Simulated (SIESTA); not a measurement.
**Ag2S under changes of volume**

One of the cells (20.325 Å³/atom); the others are scaled copies at fixed shape and fractional positions:

```
CELL_PARAMETERS angstrom
0.00000 3.12399 3.12399
3.12399 0.00000 3.12399
3.12399 3.12399 0.00000
ATOMIC_POSITIONS crystal
Ag 0.25000 0.25000 0.25000
Ag 0.75000 0.75000 0.75000
S 0.00000 0.00000 0.00000
```

The cell is a database's computed one.

```yaml
Program: SIESTA 5.4.2
Functional: PBE
Potentials_or_basis: PseudoDojo 0.4 standard (PBE files)
Basis: SZ (energy shift 0.01 Ry)
Grid_cutoff: 800 Ry
Energy_shift: 0.01 Ry
k_mesh: 7 × 7 × 7
Occupations: fermi-dirac, width 0.05 eV
Spin: no spin polarisation
```

```csv
volume (Å³/atom),energy over the lowest point (meV/atom),pressure (GPa)
19.106,85.45,11.6
19.512,59.06,9.3
19.919,38.35,7.1
20.325,22.66,5.3
20.732,11.24,3.7
21.138,?,?
21.545,0.00,0.9
```

Q: What does the run at 21.138 Å³/atom give?

A: Energy over the lowest point 3.84 meV/atom; pressure 2.2 GPa.

Worked out: A Birch-Murnaghan fit of order 3 (a polynomial in V^(-2/3)) to the other rows has its minimum at 21.86 Å³/atom, just outside them, with B0 = V·E''(V) = 60 GPa and B' = 5.4. It gives 3.90 meV/atom at 21.138 Å³/atom, against the run's 3.84, and -dE/dV = 2.2 GPa, against 2.2.

Energies are extrapolated to zero smearing.

Caveats: the basis has no polarisation orbitals; short orbitals over semicore shells can move pressures by several GPa; the basis of atomic orbitals isn't converged, which shifts pressures, moduli and gaps.

Time and hardware: 7 timed runs behind this (PBE single point; inputs of 3 atoms) took 5.8 to 6.4 s of wall time each (median 6.1 s), on one thread of Arm Neoverse V2. Launch command of the longest: `siesta Ag2S.fdf > Ag2S.out 2>&1`. The hosts were shared with other jobs, which can slow a run.
